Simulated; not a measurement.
A plane-wave DFT run (scalar-relativistic PAW potentials unless the input names others): input and command.

```yaml
crystal:
  lattice:
    - [-2.91448586, 4.09196488, 2.92320083]
    - [2.91448586, -4.09196488, 2.92320083]
    - [2.91448586, 4.09196488, -2.92320083]
  atoms:
    - { symbol: Sr, position: [0.2394591, 0.4894591, 0.75] }
    - { symbol: Sr, position: [0.7605409, 0.5105409, 0.25] }
    - { symbol: Zr, position: [0.5, 0.0, 0.5] }
    - { symbol: Zr, position: [0.0, 0.0, 0.0] }
    - { symbol: O, position: [0.66802168, 0.91802168, 0.75] }
    - { symbol: O, position: [0.33197832, 0.08197832, 0.25] }
    - { symbol: O, position: [0.20501903, 0.5, 0.20501903] }
    - { symbol: O, position: [0.79498097, 0.0, 0.29498097] }
    - { symbol: O, position: [0.20501903, 0.0, 0.70501903] }
    - { symbol: O, position: [0.79498097, 0.5, 0.79498097] }
basis:
  ecutwfc: 420
kpoints:
  mp_grid: { grid: [0, 6, 6] }
hamiltonian:
  xc: pbe
scf:
  occupations: { method: gaussian, width: 0.02 }
  max_iter: 75
output:
  forces: true
  eigenvalues: true
  stress: true
```

```bash
dft run input.yaml --threads 2 --pin off --max-ram 3584MiB --backend cpu --events-out ev --progress --plain --runs-dir out
```

Problem. Will this input run?

Solution. The program refuses it, because of a mesh with a zero (kpoints.mp_grid.grid: [6, 6, 6] → [0, 6, 6]). With the sound run's settings it is accepted.

Abridged log:
```
Error: invalid value for `kpoints.mp_grid.grid`: each dimension must be in 1..=255
```